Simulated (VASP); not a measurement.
Write the native input for VASP 6.6.1 that does the following.

```yaml
Task: dielectric tensor
Functional: PBE
Potentials_or_basis: VASP PAW PBE potentials, release 64 (Si, O)
Cutoff: 450 eV
k_mesh: 8 × 8 × 6
Occupations: gaussian, width 0.02 eV
Spin: no spin polarisation
Further_INCAR_settings: ALGO = Fast; EDIFF = 1e-08; IBRION = 8
```

The structure of SiO2 lies in POSCAR:

```
SiO2                                    
1.0
    5.0211713824      0.0000000000      0.0000000000
   -2.5105856913      4.3484620229      0.0000000000
    0.0000000000     -0.0000000000      5.5101969449
  Si              O             
     3     6
Direct
     0.9999999999995097    0.4766586721426448    0.3333333300000021
     0.5233413278568578    0.5233413278573551    0.0000000000000000
     0.4766586721436324    1.0000000000000000    0.6666666699999979
     0.1593537168116321    0.7446434715190612    0.5382594672040728
     0.5852897547095679    0.8406462831904641    0.8715927972040749
     0.2553565284787929    0.4147102452904819    0.2049261372040777
     0.4147102452925780    0.2553565284809387    0.7950738627959222
     0.8406462831883253    0.5852897547095182    0.1284072027959252
     0.7446434715191109    0.1593537168095360    0.4617405327959274
```

The cell comes from a database or a generator and needn't be the stable form of this composition.

One way to write it, as run:

INCAR

```
SYSTEM = SiO2
PREC     = Accurate       ! precision mode
ENCUT    = 450            ! plane-wave cutoff, eV
EDIFF    = 1E-8           ! SCF threshold, eV
ISMEAR   = 0              ! smearing method
SIGMA    = 0.02           ! smearing width, eV
LREAL    = .False.        ! projectors in reciprocal space
LASPH    = .True.         ! aspherical terms in the spheres
NELM     = 120            ! most SCF steps
ALGO     = Fast           ! electronic algorithm
ISIF     = 2              ! what is computed and relaxed
LWAVE    = .False.        ! write WAVECAR
LCHARG   = .False.        ! write CHGCAR
GGA      = PE             ! functional
LEPSILON = .True.         ! dielectric tensor by DFPT
IBRION   = 8              ! ionic algorithm
KPAR     = 4
```

KPOINTS

```
regular mesh
0
Gamma
  8 8 6
  0 0 0
```

Potentials or basis: VASP PAW PBE potentials, release 64 (Si, O).

Launch:

```bash
$ cat potpaw_PBE.64/Si/POTCAR potpaw_PBE.64/O/POTCAR > POTCAR
$ mpirun -np 4 vasp_std > vasp.out
```

Results of the run:

The band gap on the k mesh is 5.69 eV, indirect (least direct gap 6.02 eV) and the electronic dielectric tensor (diagonal) is 2.41, 2.41, 2.44. The born charges (mean of the diagonal) is Si +3.37; O -1.69 e. The highest phonon frequency at Γ, LO-TO splitting left out is 1138 cm⁻¹.

It took 18 min on 4 MPI ranks on Intel(R) Xeon(R) Platinum 8559C (Emerald Rapids) (shared host), peak memory 1.1 GiB a rank.
